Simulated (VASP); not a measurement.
**Nb2N: relaxation of cell and atoms with RPBE**

Nb2N:

```xyz
3
Lattice="3.1574 0.0000 0.0000 -1.5787 2.7344 0.0000 0.0000 0.0000 4.8567" Properties=species:S:1:pos:R:3 pbc="T T T"
Nb    0.0000    1.8229    3.6308
Nb    1.5787    0.9115    1.2259
N     0.0000    0.0000    2.4283
```

The cell comes from a database or a generator and needn't be the stable form of this composition.

```yaml
Program: VASP 6.6.1
Task: relaxation of cell and atoms
Functional: RPBE
Potentials_or_basis: VASP PAW PBE potentials, release 64 (Nb_sv, N)
Cutoff: 600 eV
k_mesh: 10 × 10 × 6
Occupations: fermi-dirac, width 0.05 eV
Spin: no spin polarisation
Further_INCAR_settings: ALGO = Normal; EDIFF = 1e-06; IBRION = 2; EDIFFG = -0.01; NSW = 40; ISIF = 3
```

The relaxed volume is 13.96 Å³/atom. The relaxed cell is a = 3.154 Å, b = 3.154 Å, c = 4.863 Å, α = 90.00°, β = 90.00°, γ = 120.00°. The space group after relaxing (to 0.05 Å) is P-3m1 (No. 164), the energy gained by relaxing is 0.3 meV/atom and the ionic steps are 5. The pressure after relaxing is 0.0 GPa and the band gap on the k mesh is none (metal or under the smearing width).

Step by step:
```csv
step,energy change (eV),largest force (eV/Å),pressure (GPa),volume (Å³)
1,0.0000,0.1418,-0.51,41.93
2,0.0003,0.0850,1.48,41.66
3,-0.0007,0.0379,0.40,41.81
4,-0.0009,0.0173,-0.20,41.94
5,-0.0009,0.0014,-0.01,41.89
```

Final structure:
```cif
data_structure
_symmetry_space_group_name_H-M 'P 1'
_symmetry_Int_Tables_number 1
_cell_length_a 3.1538
_cell_length_b 3.1538
_cell_length_c 4.8634
_cell_angle_alpha 90.000
_cell_angle_beta 90.000
_cell_angle_gamma 120.000
_cell_volume 41.89
loop_
_atom_site_label
_atom_site_type_symbol
_atom_site_fract_x
_atom_site_fract_y
_atom_site_fract_z
_atom_site_occupancy
Nb1 Nb 0.33333 0.66667 0.74652 1
Nb2 Nb 0.66667 0.33333 0.25348 1
N1 N 0.00000 0.00000 0.50000 1
```

Levels at points of the mesh, in eV from the Fermi level:
```
           k point  band 11  band 12  band 13  band 14  band 15  band 16  band 17  band 18  band 19
(0.00, 0.00, 0.00)    -5.75    -5.75    -3.31    -0.40    -0.32    -0.32     0.11     0.11     0.69
(0.50, 0.00, 0.00)    -5.87    -5.72    -3.90    -1.99    -0.88     1.61     1.94     3.07     3.07
(0.00, 0.00, 0.50)    -5.90    -5.90    -1.91    -1.81    -1.07    -1.07     1.74     1.74     1.88
(0.50, 0.00, 0.50)    -5.89    -5.64    -2.84    -1.52    -1.29     0.36     0.75     2.41     2.78
```

Run time: 5.7 min on 1 thread of Intel(R) Xeon(R) Platinum 8488C (Sapphire Rapids), on a shared host, peak memory 0.22 GiB.

Caveat: the PAW data sets were made with another functional, which shifts forces and pressure a little.
